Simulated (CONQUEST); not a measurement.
InAs under changes of volume

One of the cells (28.529 Å³/atom); the others are scaled copies at fixed shape and fractional positions:

```
In As
1.0
     4.31140    0.00000    0.00000
     0.00000    7.08879    0.00000
     0.00000    0.00000    7.46756
In As
4 4
Cartesian
  0.0000 0.0042 4.9784
  2.1557 0.0042 1.2446
  0.0000 3.5486 2.4892
  2.1557 3.5486 6.2230
  0.0000 2.6577 4.9784
  2.1557 2.6577 1.2446
  0.0000 6.2021 2.4892
  2.1557 6.2021 6.2230
```

Measurements of this composition are mostly on another form, of space group No. 216.

```yaml
Program: CONQUEST 1.3
Functional: PBEsol
Potentials_or_basis: PseudoDojo NC PBEsol, DZP, grid of 48 × 72 × 72 points
k_mesh: 6 × 4 × 4
Occupations: fermi-dirac, width 0.05 eV
Spin: no spin polarisation
```

```tsv
volume (Å³/atom)	energy over the lowest point (meV/atom)	pressure (GPa)	largest force (eV/Å)
26.817	18.72	3.9	0.030
27.387	7.68	2.3	0.024
27.958	1.66	1.0	0.018
28.529	0.00	-0.1	0.013
29.099	2.51	-1.2	0.015
29.670	8.46	-2.2	0.008
30.240	?	?	?
```

Problem. What does the run at 30.240 Å³/atom give?

Solution. Energy over the lowest point 17.57 meV/atom; pressure -2.9 GPa; largest force 0.005 eV/Å.

Worked out: A Birch-Murnaghan fit of order 3 (a polynomial in V^(-2/3)) to the other rows has its minimum at 28.46 Å³/atom with B0 = V·E''(V) = 57 GPa and B' = 4.6 at fixed shape and positions, which overstates the stiffness. It gives 17.66 meV/atom at 30.240 Å³/atom, against the run's 17.57, and -dE/dV = -3.0 GPa, against -2.9.

Energies are extrapolated to zero smearing.

Caveats: the basis of atomic orbitals isn't converged, which shifts pressures, moduli and gaps.

Timing: 7 timed runs behind this (PBEsol equation of state) took 2.7 to 3.1 min of wall time each (median 2.9 min), on one thread of Intel Xeon Platinum 8259CL (Skylake/Cascade Lake). Launch command: `OMP_NUM_THREADS=1 Conquest`. The hosts were shared, so the times are rough.
